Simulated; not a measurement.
## SnSb: one input, then a changed one

The cell is COD entry 9013158, as deposited and not checked against the literature; nothing was relaxed. It is an old determination, and later ones may differ. The listed cell was then made from it by scaling, straining or moving an atom.

First run: DFT, PBE, PAW with the program's default frozen-core files, scalar-relativistic.

Command: `dft run input.yaml --threads 1 --pin off --max-ram 2048MiB --backend cpu --events-out ev --progress --plain --runs-dir out` The run took 14 s on 1 thread of Intel(R) Xeon(R) Platinum 8175M CPU @ 2.50GHz (Skylake/Cascade Lake), on a shared host, peak memory 0.56 GiB.

```yaml
crystal:
  lattice:
    - [2.1318797897, 1.2308413705, 3.5737475825]
    - [-2.1318797897, 1.2308413705, 3.5737475825]
    - [0.0, -2.4616827409, 3.5737475825]
  atoms:
    - { symbol: Sn, position: [0.0, 0.0, 0.0] }
    - { symbol: Sb, position: [0.5, 0.5, 0.5] }
kpoints:
  mp_grid: { grid: [12, 12, 12] }
scf:
  occupations: { method: fermi_dirac, width: 0.05 }
hamiltonian:
  xc: pbe
  pseudopotentials: { kind: paw }
output:
  forces: true
  stress: true
  eigenvalues: true
  efg: { contact_densities: true }
```

Result: converged; pressure 3.00 GPa; 6 SCF iterations.

No spin–orbit coupling, which matters for the heavy atoms here.

The input is then changed:

```diff
@@ -19,3 +19,5 @@
   eigenvalues: true
   efg: { contact_densities: true }
+basis:
+  ecutwfc: "250 eV"
```

**Question.** Predict the outcome of the changed run.

**Answer.** It converged; energy at zero smearing +830.6 meV/atom from the first run; pressure 3.51 GPa; 7 SCF iterations.
